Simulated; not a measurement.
## Electric field gradients in NbN under strain

The cell is a COD entry, relaxed with PBE at fixed cell and then changed (z stretched by 1 %, ions relaxed).

```
Nb N
1.0
     2.96700    0.00000    0.00000
    -1.48350    2.56950    0.00000
     0.00000    0.00000    5.59338
Nb N
2 2
Direct
  0.33333 0.66667 0.25000
  0.66667 0.33333 0.75000
  0.00000 0.00000 0.00000
  0.00000 0.00000 0.50000
```

Atoms are numbered from 1 in the order listed; like atoms form one site, named after its first atom.

The numbers come from a DFT calculation (PBE, plane waves and PAW, scalar-relativistic, collinear spin, 420 eV cutoff, Γ-centred 18×18×9 k-points, Fermi–Dirac smearing 0.05 eV). Start moments as typed (μB): 2 on each Nb, none on the rest.

C_Q = eQV_zz/h, which is 24.18 MHz for Q = 1 b and V_zz = 10²¹ V/m²; η = (V_xx − V_yy)/V_zz.

Nb-93: I = 9/2, Q = -320.0 mb; ¹⁴N: I = 1, Q = 20.44 mb. Q values from Pyykkö, Mol. Phys. 116, 1328 (2018).

(1) Which values are expected at the nuclei?

Results:

(1) 

```
site  atoms (order as listed)     first shell  V_zz (10²¹ V/m²)     η  C_Q (MHz)
  Nb                     1, 2   6 N at 2.21 Å              3.93  0.00      -30.4
   N                     3, 4  6 Nb at 2.21 Å             -0.65  0.00     -0.322
```

An axis of threefold or higher order runs through Nb and N, so V_zz lies along it and η is zero.

With no gap above 0.1 eV, as in a metal, the gradients can converge slowly in k. Without spin–orbit coupling (the program notes it for Nb) the gradients can shift by some per cent, and by up to a factor of two, as the program warns. The start moments die out, and the run ends without spin.

The relaxation (1 step) took 19 s of wall time (19 s of CPU time) and 0.67 GiB at its peak, on 1 thread of AMD EPYC 9R14 (Zen 4) (x86_64; 16 cores open to the job, memory cap 3.0 GiB, no GPU), a shared host with a load of 0.5 a core.
